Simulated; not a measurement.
**NiO₂: do energies and stresses tell the same story?**

The calculation used DFT PBE+D3(BJ), scalar-relativistic, plane waves, PAW.

Cutoff 420 eV; k points 12×12×12 on the computed 3-atom cell (Γ-centred); Gaussian smearing, width 0.02 eV; no spin polarisation.

Relaxed cell: R-3m, a = 2.811 Å, b = 2.811 Å, c = 14.444 Å, α = 90.00°, β = 90.00°, γ = 120.00°, 3 atoms in the primitive cell. Whether it is the stable form of this composition wasn't checked.

Energies at zero smearing and pressures from the stress tensor, at volumes with shape and atoms relaxed:
```csv
V (Å³/atom),E − E(first) (meV/atom),P (GPa)
9.662,0.00,9.25
9.991,-14.95,5.53
10.321,-23.43,2.90
10.650,-27.41,1.11
10.979,-28.41,-0.02
11.309,-27.54,-0.75
11.638,-25.61,-1.11
12.077,-22.31,-1.28
```

Problem. Check P = −dE/dV between neighbouring volumes, and get the bulk modulus from the pressures alone.

Solution. With 1 eV/Å³ = 160.2 GPa:
```csv
middle V (Å³/atom),−ΔE/ΔV (GPa),mean P (GPa)
9.827,7.273,7.386
10.156,4.123,4.213
10.485,1.938,2.006
10.815,0.485,0.547
11.144,-0.423,-0.384
11.473,-0.937,-0.933
11.858,-1.205,-1.199
```

The two differ by 0.11 GPa at most. The mean of two end pressures misses the average over a step by about ΔV² P″/12, up to 0.10 GPa here; with that taken off 0.02 GPa remains. Around V = 10.979 Å³/atom, the two neighbours give B = −V ΔP/ΔV = 10.979 × 1.86 / 0.659 = 31.1 GPa, against B0 = 31.9 GPa from the Birch–Murnaghan fit of the energies, which describes these points poorly (B0' = 15.7).

A ferromagnetic start lost its moments in a first run, so spin was left out; other magnetic orders weren't tried.

Wall-clock times with 3 atoms in the input, where recorded: PBE+D3(BJ) cell relaxation, 9.1 s on 2 threads of Intel Xeon Platinum 8259CL (Skylake/Cascade Lake); PBE+D3(BJ) single point, 2.1 min on one thread of Intel Xeon at 2.5 GHz (Skylake/Cascade Lake); PBE+D3(BJ) fixed-volume relaxation (7 runs), 76 s to 2.9 min each on one thread of Intel Xeon at 2.5 GHz (Skylake/Cascade Lake). This isn't a like-for-like benchmark. The hosts were shared, so the times are rough. The program was a development build.
